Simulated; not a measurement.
The system is CuPd.

```
Pd Cu
1.0
     1.35458    0.78207    4.21895
    -1.35458    0.78207    4.21895
     0.00000   -1.56413    4.21895
Pd Cu
1 1
Direct
  0.50000 0.50000 0.50000
  0.00000 0.00000 0.00000
```

The cell comes from a database or a generator and needn't be the stable form of this composition.

```yaml
Program: an electronic-structure code
Task: relaxation of cell and atoms
Functional: HSE03
Potentials_or_basis: built-in PAW
Cutoff: "420 eV (not typed: the program's choice for these potentials)"
k_mesh: 6 × 6 × 6
Occupations: fermi-dirac, width 0.05 eV
Spin: no spin polarisation
```

At the start: volume 13.41 Å³/atom.

Question: Where does the relaxation end?

Answer: It ends after 8 steps and the volume is 13.60 Å³/atom (+1.4 %); space group R-3m (No. 166, to 0.05 Å).

The path:
| step | energy change (eV) | largest force (eV/Å) | volume (Å³) |
| --- | --- | --- | --- |
| 1 | 0.0000 | 0.0000 | 26.82 |
| 2 | -0.0030 | 0.0000 | 27.17 |
| 3 | -0.0035 | 0.0000 | 27.23 |
| 4 | -0.0038 | 0.0000 | 27.22 |
| 5 | -0.0039 | 0.0000 | 27.20 |
| 6 | -0.0046 | 0.0000 | 27.20 |
| 7 | -0.0047 | 0.0000 | 27.19 |
| 8 | -0.0046 | 0.0000 | 27.19 |

Final structure:
```cif
data_structure
_symmetry_space_group_name_H-M 'P 1'
_symmetry_Int_Tables_number 1
_cell_length_a 4.5612
_cell_length_b 4.5612
_cell_length_c 4.5612
_cell_angle_alpha 34.522
_cell_angle_beta 34.522
_cell_angle_gamma 34.522
_cell_volume 27.19
loop_
_atom_site_label
_atom_site_type_symbol
_atom_site_fract_x
_atom_site_fract_y
_atom_site_fract_z
_atom_site_occupancy
Pd1 Pd 0.50000 0.50000 0.50000 1
Cu1 Cu 0.00000 0.00000 0.00000 1
```

Caveat: the k mesh is coarse (spacing up to 0.45 Å⁻¹), so the values aren't converged, least of all with exact exchange; the plane-wave basis is chosen anew once the cell has moved, so the energies of steps on either side of that aren't comparable; the pressure holds a Pulay correction of +0.3 GPa for the finite cutoff; the PAW data sets come from PBE, with cores solved anew for the run's functional, which leaves a small shift of forces and pressure.

Run time: a run of the HSE03 cell relaxation behind this (2 atoms in its input) needed 2.8 min of wall time on 2 threads of Arm Neoverse V1, with a peak memory of 1.2 GiB. The command was `dft run input.yaml --threads 2 --pin off --max-ram 5632MiB --backend cpu --events-out ev --progress --plain --runs-dir out`. The host was shared, so the time is rough. The program was a development build.
